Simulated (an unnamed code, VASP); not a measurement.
# TePt in two plane-wave programs

Aim: how closely do two programs agree when they are given the same cell, functional and k mesh? The structure shown comes from an earlier run, which isn't shown and may have moved the atoms alone.

Calculated with the unnamed code; plane waves, with VASP 6.6.1 beside it; LDA.

## 1. The structure

It takes space group R-3m (No. 166, trigonal). Conventional cell: a = 3.936 Å, b = 3.936 Å, c = 19.714 Å, α = 90.00°, β = 90.00°, γ = 120.00°. Te has 3 Pt at 2.58 Å nearest. Nearest to Pt lie 3 Te at 2.58 Å and 3 Pt at 2.69 Å. Farther neighbours and most contacts between anions are not listed.

Coordinates:

```cif
data_structure
_symmetry_space_group_name_H-M 'R-3m:H'
_symmetry_Int_Tables_number 166
_cell_length_a 3.9355
_cell_length_b 3.9355
_cell_length_c 19.7142
_cell_angle_alpha 90.000
_cell_angle_beta 90.000
_cell_angle_gamma 120.000
_cell_volume 264.43
loop_
_atom_site_label
_atom_site_type_symbol
_atom_site_symmetry_multiplicity
_atom_site_Wyckoff_symbol
_atom_site_fract_x
_atom_site_fract_y
_atom_site_fract_z
_atom_site_occupancy
Te1 Te 6 c 0.66667 0.33333 0.93214 1
Pt1 Pt 6 c 0.00000 0.00000 0.86972 1
```

## 2. The unnamed code: elastic constants, LDA

The unnamed code runs on its default PAW (the set named soft_2) files.

Elastic constants are differences of stresses under small strains, so they test the stress and the mesh.

input.yaml reads:

```yaml
crystal:
  lattice:
    - [1.9677605579, 1.1360870878, 6.571389786]
    - [-1.9677605579, 1.1360870878, 6.571389786]
    - [0.0, -2.2721741756, 6.571389786]
  atoms:
    - { symbol: Te, position: [0.5988111763, 0.5988111763, 0.5988111763] }
    - { symbol: Te, position: [0.4011888237, 0.4011888237, 0.4011888237] }
    - { symbol: Pt, position: [0.8697242006, 0.8697242006, 0.8697242006] }
    - { symbol: Pt, position: [0.1302757994, 0.1302757994, 0.1302757994] }
kpoints:
  mp_grid: { grid: [6, 6, 6] }
hamiltonian:
  xc: lda
scf:
  occupations: { method: gaussian, width: 0.05 }
output:
  forces: true
  stress: true
  eigenvalues: true
elastic:
  mode: relaxed_ion
  stencil: two_point
  amplitude: 0.002
```

Command:

```sh
$ dft run input.yaml --threads 4 --pin off --max-ram 16384MiB --backend cpu --events-out ev --progress --plain --runs-dir out
```

Numbers of over 12 decimals in the logs are rounded to 6 here.

The log of the run:

```text
Engine: dft, aarch64-unknown-linux-gnu
Pseudopotentials: kind: paw
Pseudopotential: Te, paw, valence charge 16, recommended cutoff 420 eV (normal), Te.paw
Pseudopotential: Pt, paw, valence charge 18, recommended cutoff 420 eV (normal), Pt.paw
Functional definition: SPW92
  exchange = slater_x
  correlation = pw_c
Crystal: 4 atoms, lattice volume = 88.144 Å³
Basis set: ecut = 420 eV, 1737 PW (Γ)
Bands: 41, of which v1, the nominal top of the filled ones, is band 34 counted from 1 (33 counted from 0)
Symmetry: 12 space group operations
Space group: R-3m (ITA 166), of the structure as read, at distance tolerance 4.5e-5 Å
k-points: 32 of 216
Non-local potential: Te, projectors of the file, l = 0: 2, l = 1: 2, l = 2: 2, l = 3: 2
Non-local potential: Pt, projectors of the file, l = 0: 3, l = 1: 2, l = 2: 2, l = 3: 1
PAW form: soft (Blöchl's): semilocal exchange-correlation on the pseudo side does not see the compensation charge
PAW frozen core: Te, regenerated for the run's functional, and the local potential with it (the file was generated under x = pbe(κ = 0.804, μ = 0.219515), c = pbe(β = 0.066725))
PAW frozen core: Pt, regenerated for the run's functional, and the local potential with it (the file was generated under x = pbe(κ = 0.804, μ = 0.219515), c = pbe(β = 0.066725))
PAW one-centre angular grid: Te, 590 points (default); XC on 64 Gauss nodes
PAW one-centre angular grid: Pt, 590 points (default); XC on 64 Gauss nodes
Initial density: superposition of atomic densities (neutral atoms: chi_scale 0, normalization atom), corrected by the library's trained network
Initial wavefunctions: pseudopotential atomic-orbital guess
Functional: x = slater, c = lda
SCF iter   1: F=—  HF=-38145.752698 eV  |F-HF|=—  |Δ(HF+E_count)|=         —  Δρ=6.75e-3  dr2=2.67e-2  ethr=1.77e-3  ⟨swp⟩=6.5  Hψ=5221  notcnv=0  defer=1
preconditioner: auto → LDOS  [insulator: Δε(μ)=0.084 eV  Ē_g=8.906 eV  σ=0.050 eV  W_gap=0.56  n_scr=28 (ndim 8)  ℏωp=22.4 eV  f_vac=0.017  D(μ)=3.27/eV (n_scr^D=28)  ε∞_Penn≈7.3  β→1.0]
SCF iter   2: F=—  HF=-38145.749369 eV  |F-HF|=—  |Δ(HF+E_count)|=   3.33e-3  Δρ=3.35e-3  dr2=1.09e-2  ethr=3.92e-5  ⟨swp⟩=2.5  Hψ=2592  notcnv=0  defer=74
SCF iter   3: F=—  HF=-38145.745605 eV  |F-HF|=—  |Δ(HF+E_count)|=   3.76e-3  Δρ=8.46e-4  dr2=1.00e-3  ethr=1.60e-5  ⟨swp⟩=2.0  Hψ=2212  notcnv=0  defer=74
SCF iter   4: F=—  HF=-38145.745333 eV  |F-HF|=—  |Δ(HF+E_count)|=   2.72e-4  Δρ=1.83e-4  dr2=6.82e-5  ethr=1.47e-6  ⟨swp⟩=2.0  Hψ=2062  notcnv=0  defer=74
SCF iter   5: F=—  HF=-38145.745317 eV  |F-HF|=—  |Δ(HF+E_count)|=   1.61e-5  Δρ=4.94e-5  dr2=7.46e-6  ethr=1.00e-7  ⟨swp⟩=3.0  Hψ=2072  notcnv=0  defer=74
SCF iter   6: F=—  HF=-38145.745316 eV  |F-HF|=—  |Δ(HF+E_count)|=   9.29e-7  Δρ=2.49e-5  dr2=7.93e-7  ethr=1.10e-8  ⟨swp⟩=2.0  Hψ=1651  notcnv=0  defer=74
SCF iter   7: F=—  HF=-38145.745363 eV  |F-HF|=—  |Δ(HF+E_count)|=   4.69e-5  Δρ=4.68e-6  dr2=3.49e-8  ethr=1.17e-9  ⟨swp⟩=2.2  Hψ=1920  notcnv=0  defer=74
SCF iter   8: F=—  HF=-38145.745363 eV  |F-HF|=—  |Δ(HF+E_count)|=   2.79e-9  Δρ=1.24e-6  dr2=6.87e-10  ethr=5.13e-11  ⟨swp⟩=2.0  Hψ=1658  notcnv=0  defer=74
SCF iter   9: F=—  HF=-38145.745363 eV  |F-HF|=—  |Δ(HF+E_count)|=  4.00e-10  Δρ=2.74e-7  dr2=6.36e-11  ethr=1.01e-12  ⟨swp⟩=2.0  Hψ=1742  notcnv=0  defer=74
SCF iter  10: F=—  HF=-38145.745363 eV  |F-HF|=—  |Δ(HF+E_count)|=  2.18e-11  Δρ=5.61e-8  dr2=1.84e-12  ethr=9.35e-14 (applied; sched 1.00e-12)  ⟨swp⟩=2.0  Hψ=1667  notcnv=0  defer=74
SCF iter  11: F=-38145.745363 eV  HF=-38145.745363 eV  |F-HF|=2.91e-11  |Δ(HF+E_count)|=    0.00e0  Δρ=1.15e-8  dr2=8.74e-14  ethr=1.00e-12  ⟨swp⟩=8.1  Hψ=6351  notcnv=0
SCF 1 converged in 11 iterations: F = -38145.745363 eV  dr2 = 8.74e-14
  greatest PAW one-centre occupation: 1.000 electrons in one spin orbital (limit 2), on the Pt atom at site 3 (counted from 0), in its partial waves of l = 0
relax step   1: F+E_penalty+E_count = -38145.74536260 eV  Δ(F+E_penalty+E_count) = +0.000e0 eV  max|allowed force component| = 1.698e-3 eV/Å  Δτ_max = 0.0000 Å  (11 SCF iters, accepted)
[...]
relax step   3: F+E_penalty+E_count = -38145.74534650 eV  Δ(F+E_penalty+E_count) = -5.310e-8 eV  max|allowed force component| = 1.228e-4 eV/Å  Δτ_max = 0.0001 Å  (7 SCF iters, accepted)
[...]
relax step   4: F+E_penalty+E_count = -38145.74534650 eV  Δ(F+E_penalty+E_count) = -1.324e-9 eV  max|allowed force component| = 7.653e-6 eV/Å  Δτ_max = 0.0000 Å  (5 SCF iters, accepted)
iter 1 solved again at ethr=1.00e-12 eV; its pass at ethr=3.10e-3 eV (dr2=1.18e-12 eV) is discarded
SCF iter   1: F=—  HF=-38145.745347 eV  |F-HF|=—  |Δ(HF+E_count)|=         —  Δρ=7.19e-9  dr2=5.45e-14  ethr=1.00e-12  ⟨swp⟩=2.2  Hψ=12076  notcnv=0
SCF iter   2: F=-38145.745347 eV  HF=-38145.745347 eV  |F-HF|=1.46e-11  |Δ(HF+E_count)|=    0.00e0  Δρ=6.44e-9  dr2=4.58e-14  ethr=1.00e-12  ⟨swp⟩=5.0  Hψ=10323  notcnv=0
SCF 36 converged in 2 iterations: F = -38145.745347 eV  dr2 = 4.58e-14
SCF converged after 10 iterations
Free energy (F): -38145.745363 eV
Harris-Foulkes:  -38145.745363 eV  (|F-HF|=0.00e0)
Internal energy: -38145.741347 eV  (E = F + TS)
E sigma→0 (E₀):  -38145.743355 eV
Entropy (-TS):   -0.004016 eV (-1.004 meV/atom)
Fermi energy:    14.840940 eV
--- Per-component energies (eV) ---
  E_band       = -911.603205
  E_kinetic    = 1646.948243
  E_local      = -6857.838168  (includes V_loc(G=0)·N_el)
  E_nonlocal   = -195.943023
  E_hartree    = 3336.139791
  E_xc         = -771.413237
  E_vxc        = -819.068779  (∫ρ·V_xc dr)
  E_paw        = -27377.120632  (= ΣΔE_a)
  E_vpaw       = -1357.980942  (= ΣTr[D̂ρ^β])
  E_aug_tail   = -0.000119  (compensation charges beyond the density's cutoff)
  E_ewald      = -7928.799264
  E_core_change = 2.285061  (= ΣΔE_core)
  E_smearing   = -0.004016  (= −TS)
  E_closure    = -0.000000  (closes the sum)
  Σ components = -38145.745363   (vs F -38145.745363, Δ=0.00e0)
--- Forces (eV/Å), atoms counted from 1 ---
  atom   1  Te    -0.00000000     0.00000000    -0.00000001
  atom   2  Te     0.00000000    -0.00000000     0.00000001
  atom   3  Pt     0.00000000    -0.00000000    -0.00000006
  atom   4  Pt     0.00000000     0.00000000     0.00000006
  max |Σ_I F_I| component: 9.25e-18 eV/Å
--- Stress (GPa, compression-positive) ---
        0.023035      -0.000000      -0.000000
       -0.000000       0.023035      -0.000000
       -0.000000      -0.000000       0.004996
  P = ⅓ Tr σ = 0.0170 GPa (0.170 kbar)
--- Band table (eV; the first three rows and the last of 32) ---
  k-point 0: bands = [... 30 lower, 13.0627, 15.4245, 15.4245, 15.7190, 16.0394, 17.7345, 17.7345, 19.4565, ... 3 higher]
  k-point 1: bands = [... 30 lower, 13.1019, 13.7533, 15.3009, 15.5256, 16.3160, 17.0394, 17.5354, 19.9951, ... 3 higher]
  k-point 2: bands = [... 30 lower, 12.6247, 12.9506, 13.3483, 14.6752, 15.7097, 16.2226, 17.9336, 18.7616, ... 3 higher]
  k-point 31: bands = [... 30 lower, 13.1077, 13.1192, 16.0557, 16.0557, 16.7332, 16.7332, 18.3770, 19.4226, ... 3 higher]
--- Elastic constants: 3 strain directions × 2 members + reference (group order 12) ---
  dense FFT box of the reference and of every strained cell: 48×48×48
  strains applied: 11, 33, 23; error gains: componentwise 1.00 (the most a stress slope's error grows in a printed constant), spectral 1.41 (1 for all six strains in a standard setting)
  reference relaxed by the batch: 5 steps; max|allowed force component| 1.70e-3 eV/Å at the deck's positions, 1.11e-7 at the last accepted step, 6.07e-8 by the solve of record
  largest displacement 1.3e-4 Å; the constants are those of the deck's cell at these positions:
  atoms:
    - { symbol: Te, position: [0.598806, 0.598806, 0.598806] }
    - { symbol: Te, position: [0.401194, 0.401194, 0.401194] }
    - { symbol: Pt, position: [0.869717, 0.869717, 0.869717] }
    - { symbol: Pt, position: [0.130283, 0.130283, 0.130283] }
  C = ∂σ_k/∂η_j (tension-positive GPa; Voigt order 11 22 33 23 13 12):
       104.957     74.277     31.223     -6.269      0.000      0.000
        74.277    104.957     31.223      6.269      0.000      0.000
        31.794     31.794     73.378      0.000      0.000      0.000
        -5.849      5.849     -0.000     13.203      0.000      0.000
         0.000     -0.000      0.000      0.000     13.203     -5.849
         0.000     -0.000      0.000      0.000     -6.269     15.340
  reference stress σ⁰ (GPa):     -0.023     -0.023     -0.005      0.000      0.000      0.000
  C* (energy form; C + prestress term) asymmetry max|C*_kj − C*_jk| = 5.887e-1 GPa — a small one proves nothing (zero by symmetry where the batch's group is 432, −43m or m−3m); a large one is finite-difference/SCF noise where every solve meets its electron count
  moduli (Voigt/Reuss/Hill, GPa): K = 61.99/55.84/58.92   G = 18.08/13.24/15.66   E = 43.16   ν = 0.378
  mechanically stable: yes (min eigenvalue of sym C = 8.12 GPa)
  strain η (Voigt 11):  stress-route row diagonal C_11 = 104.96 GPa, energy-path curvature d²(F+E_count+ΔE)/dδ²/Ω₀ = 104.06 GPa
         δ    σ_11 (GPa)             F (eV)   n_scf  n_hpsi   n_pw
    -2.000e-3      -0.2365      -38145.7452191       2   23384   1752   relax 5 steps, max|allowed force component| 1.61e-6 eV/Å
     2.000e-3       0.1834      -38145.7452819       2   23543   1760   relax 4 steps, max|allowed force component| 8.29e-6 eV/Å
  strain η (Voigt 33):  stress-route row diagonal C_33 = 73.38 GPa, energy-path curvature d²(F+E_count+ΔE)/dδ²/Ω₀ = 73.31 GPa
         δ    σ_33 (GPa)             F (eV)   n_scf  n_hpsi   n_pw
    -2.000e-3      -0.1551      -38145.7452646       2   10927   1750   relax 3 steps, max|allowed force component| 1.25e-6 eV/Å
     2.000e-3       0.1384      -38145.7452886       2   10617   1756   relax 3 steps, max|allowed force component| 1.31e-5 eV/Å
  strain η (Voigt 23):  stress-route row diagonal C_44 = 13.20 GPa, energy-path curvature d²(F+E_count+ΔE)/dδ²/Ω₀ = 13.22 GPa
         δ    σ_23 (GPa)             F (eV)   n_scf  n_hpsi   n_pw
    -2.000e-3      -0.0263      -38145.7453475       2   23390   1753   relax 5 steps, max|allowed force component| 8.15e-6 eV/Å
     2.000e-3       0.0266      -38145.7453465       2   23487   1753   relax 4 steps, max|allowed force component| 7.65e-6 eV/Å
```

Wall time 81 s (4 threads of Arm Neoverse V1, shared host); peak memory 0.59 GiB.

Reading the cycles: dr2 is the Hartree energy of the density residual (eV), the measure of convergence; HF is the Harris–Foulkes estimate of the energy, which meets the free energy F at convergence.

[end of part 1 of 2]

[Lines on the potential files, build, host, timing and source positions are cut from VASP's logs without a mark.]

[Logs are printed without paths, hosts, clocks, repeated set-up lines and the standing remarks that a program may print on its own settings, such as how far it seeks lower states.]

[Hosts, paths, dates, database ids (printed as entryN), source tags and the programs' standing remarks are cut or masked in the printed files.]

[VASP runs that did not converge can be left out without a line of their own.]
